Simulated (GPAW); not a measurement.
Crystal: KBr.

```
Br K
1.0
     0.00000    3.30000    3.30000
     3.30000    0.00000    3.30000
     3.30000    3.30000    0.00000
Br K
1 1
Direct
  0.50000 0.50000 0.50000
  0.00000 0.00000 0.00000
```

```yaml
Program: GPAW 26.7.0
Task: relaxation of cell and atoms
Functional: PBEsol
Dispersion: D3(BJ)
Potentials_or_basis: PAW data sets generated in the run's folder for this functional
Cutoff: 600 eV
Basis: pw
k_mesh: 7 × 7 × 7
Occupations: fermi-dirac, width 0.05 eV
Spin: no spin polarisation
```

At the start: pressure -1.3 GPa; volume 35.94 Å³/atom.

Question: Where does the relaxation end?

Answer: Over 4 steps the energy falls by 12.8 meV/atom and the volume is 33.02 Å³/atom (-8.1 %); space group Fm-3m (No. 225, to 0.05 Å).

Step by step:
```tsv
step	energy change (eV)	largest force (eV/Å)	pressure (GPa)	volume (Å³)
1	0.0000	0.0000	-1.29	71.87
2	-0.0034	0.0000	-1.22	71.43
3	-0.0250	0.0000	0.22	65.18
4	-0.0255	0.0000	-0.03	66.03
```

Final structure:
```
CELL_PARAMETERS angstrom
0.00000 3.20808 3.20808
3.20808 0.00000 3.20808
3.20808 3.20808 0.00000
ATOMIC_POSITIONS crystal
Br 0.50000 0.50000 0.50000
K 0.00000 0.00000 0.00000
```

Caveat: the real-space grid changes only in steps as the cell moves.

The PBEsol+D3(BJ) cell relaxation behind this (2 atoms in its input) took 42 s on one thread of Intel Xeon Platinum 8488C (Sapphire Rapids). The host was shared, so the time is rough.
